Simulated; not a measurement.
**Zr: response to strain**

Aim: deform Zr (xy engineering shear strain of -4 %) and compute stress, forces and field gradients with LAPW and all-electron datasets made for the crystal.

Computed with an electronic-structure code (DFT r²SCAN, scalar-relativistic, unless a step's input says otherwise).

3 further runs of the same task are left out: 1 that didn't finish, 2 set aside as unsound or not needed.

## (1) The starting structure

Symmetry: Im-3m, No. 229, cubic system. The conventional cell has a = 3.582 Å, b = 3.582 Å, c = 3.582 Å, α = 90.00°, β = 90.00°, γ = 90.00°. Zr (site symmetry m-3m) has 8 Zr at 3.10 Å as nearest neighbours.

Structure file:

```
CELL_PARAMETERS angstrom
-1.79085 1.79085 1.79085
1.79085 -1.79085 1.79085
1.79085 1.79085 -1.79085
ATOMIC_POSITIONS crystal
Zr 0.00000 0.00000 0.00000
```

## (2) After the deformation

Space group Im-3m before, Fmmm after.

## (3) All-electron LAPW

Input file input.yaml:

```yaml
crystal:
  lattice:
    - [-1.8266642163, 1.8266642163, 1.7908472709]
    - [1.8266642163, -1.8266642163, 1.7908472709]
    - [1.7550303255, 1.7550303255, -1.7908472709]
  atoms:
    - { symbol: Zr, position: [0.0, 0.0, 0.0] }
kpoints:
  mp_grid: { grid: [13, 13, 13] }
scf:
  occupations: { method: fermi_dirac, width: 0.05 }
hamiltonian:
  xc: r2scan
  pseudopotentials: { kind: all_electron, lapw: { basis_error: 0.00025 } }
output:
  forces: true
  stress: true
  eigenvalues: true
```

Run with:

```bash
> dft run input.yaml --threads 1 --pin off --max-ram 2048MiB --backend cpu --events-out ev --progress --plain --runs-dir out
```

Output, shortened:

```text
LAPW: plane waves up to 7.523 Å⁻¹, error target 2.5e-4 eV per atom; small_component_spin mean_spin; Zr in spheres of 1.530 Å, 28 of its electrons in bands, Dirac shells []
[...]
Pseudopotentials: kind: all_electron
Pseudopotential: Zr, LAPW, valence charge 28, Koelling and Harmon's equation, gaussian nucleus
Functional definition: r2SCAN
[...]
Crystal: 1 atoms, lattice volume = 22.965 Å³
Basis set: ecut = 215.6239081302792 eV, 175 PW (Γ), exchange–correlation at level 3
Bands: 18, of which v1, the nominal top of the filled ones, is band 14 counted from 1 (13 counted from 0)
Symmetry: 8 space group operations
Space group: Fmmm (ITA 69), of the structure as read, at distance tolerance 2.8e-5 Å
k-points: 343 of 2197
[...]
SCF iter   1: F=—  HF=-97942.343205 eV  |F-HF|=—  |Δ(HF+E_count)|=         —  Δρ=1.62e-2  dr2=5.58e-2  dr2_τ=1.01e-2  ethr=1.97e-4  ⟨swp⟩=2.9  Hψ=39814  notcnv=0
[...]
the basis was enlarged: its passes take 2.8 MiB over the memory plan, 1 of 1 planned eigensolver slots
[...]
SCF iter   7: F=-97942.330101 eV  HF=-97942.330101 eV  |F-HF|=6.70e-8  |Δ(HF+E_count)|=   2.58e-6  Δρ=2.27e-5  dr2=8.98e-8  dr2_τ=9.88e-8  ethr=1.30e-8  ⟨swp⟩=2.8  Hψ=18601  notcnv=0
[...]
SCF converged after 7 iterations
Free energy (F): -97942.330101 eV
[...]
E sigma→0 (E₀):  -97942.322988 eV
Entropy (-TS):   -0.014226 eV (-14.226 meV/atom)
Fermi energy:    15.762400 eV
[...]
--- Forces (eV/Å), atoms counted from 1 ---
  atom   1  Zr     0.00000000     0.00000000     0.00000000
[...]
--- Stress (GPa, compression-positive) ---
       -0.139048       1.165297       0.000000
        1.165297      -0.139048       0.000000
        0.000000       0.000000      -0.014589
  P = ⅓ Tr σ = -0.0976 GPa (-0.976 kbar)
--- Band table (eV; the first three rows and the last of 343) ---
  k-point 0: bands = ["-301.2376", "-301.2353", "-301.2332", "-155.0901", "-155.0900", "-155.0884", "-155.0871", "-155.0869", "-34.4092", "-11.2257", "-11.1861", "-11.1512", "10.0310", "16.7961", "17.0301", "17.3421", "19.6370", "19.6785"]
[...]
```

Wall time 33 s (1 thread of Arm Neoverse V1, shared host); peak memory 0.53 GiB.

In short: pressure -0.10 GPa; no gap.

## (4) Datasets made for this crystal

Edit input.yaml of step 3 so:

```diff
@@ -13,3 +13,3 @@
   xc: r2scan
-  pseudopotentials: { kind: all_electron, lapw: { basis_error: 0.00025 } }
+  pseudopotentials: { kind: all_electron, datasets: crystal }
 output:
@@ -18 +18,2 @@
   eigenvalues: true
+  efg: { contact_densities: true }
```

Run with:

```bash
> dft run input.yaml --threads 1 --pin off --max-ram 2048MiB --backend cpu --events-out ev --progress --plain --runs-dir out
```

Output, shortened:

```text
[...]
band count auto-derived: 11 (N_el = 12.0; filled up to band 6; 10 by the electrons, moments and atoms)
Zr: output.efg is read without spin–orbit coupling, which moves field gradients at and beside such atoms by some per cent and up to a factor of two; PAW files take it under magnetization.noncollinear and magnetization.spin_orbit
[...]
[... 1 set-up line as earlier in the session ...]
Pseudopotential: Zr, paw, valence charge 12, recommended cutoff 240 eV (normal), Koelling and Harmon's equation, gaussian nucleus
[... 1 set-up line as earlier in the session ...]
[...]
Crystal: 1 atoms, lattice volume = 22.965 Å³
Basis set: ecut = 240 eV, 197 PW (Γ), exchange–correlation on 72×72×72 points (27 copies of the dense FFT grid, shifted against one another)
Bands: 11, of which v1, the nominal top of the filled ones, is band 6 counted from 1 (5 counted from 0)
[... 1 set-up line as earlier in the session ...]
[...]
In the spheres:  the bands' charges fall short by 3.8e-7 e at most (sound up to 1e-3)
Fermi energy:    15.761995 eV
[...]
  The terms above E_closure are by the made datasets' own strengths, without shells solved beside the bands.
--- Forces (eV/Å), atoms counted from 1 ---
  atom   1  Zr    -0.00000000     0.00000000     0.00000000
[...]
--- Stress (GPa, compression-positive) ---
       -0.151760       1.163758      -0.000000
        1.163758      -0.151760       0.000000
        0.000000      -0.000000      -0.027249
  P = ⅓ Tr σ = -0.1103 GPa (-1.103 kbar)
--- PAW observables at the nuclei: V_zz in 10²¹ V/m², potentials from the cell's mean, atoms counted from 1 ---
  atom   1  Zr V_zz =    -2.726455   η = 0.8915   by run symmetry: allowed
            electrostatic potential = -5928.708106 V   contact ρ = 489836.376070 e/Å³
--- Band table (eV; the first three rows and the last of 343) ---
  k-point 0: bands = ["-34.4099", "-11.2259", "-11.1861", "-11.1510", "10.0300", "16.7960", "17.0299", "17.3418", "19.6371"]
[...]
```

Run time: 24 s. Hardware: 1 thread of Arm Neoverse V1, shared host; peak memory 0.51 GiB.

In short: pressure -0.11 GPa; no gap; Vzz Zr -2.73 (η = 0.89) (10²¹ V/m²).

## (5) Side by side

Stress (GPa, compression positive):

| method | xx | yy | zz | yz | xz | xy |
| --- | --- | --- | --- | --- | --- | --- |
| LAPW | -0.14 | -0.14 | -0.01 | 0.00 | 0.00 | 1.17 |
| crystal datasets | -0.15 | -0.15 | -0.03 | 0.00 | 0.00 | 1.16 |

```
          method  pressure (GPa)  Vzz Zr (10²¹ V/m²)  SCF cycles, all passes  time
            LAPW           -0.10                   –                       7  33 s
crystal datasets           -0.11               -2.73                       8  24 s
```

## (6) Summary of results

| quantity | value |
| --- | --- |
| pressure | LAPW -0.10, crystal datasets -0.11 GPa |
| largest shear or deviatoric stress (LAPW) | 1.17 GPa |

In words: The largest part of the stress beyond the pressure is 1.17 GPa in size, in the xy component. No run of the undeformed cell stands beside it, so the pressure holds what the given cell had before the change. Crystal datasets: stress within 0.01 GPa of LAPW.
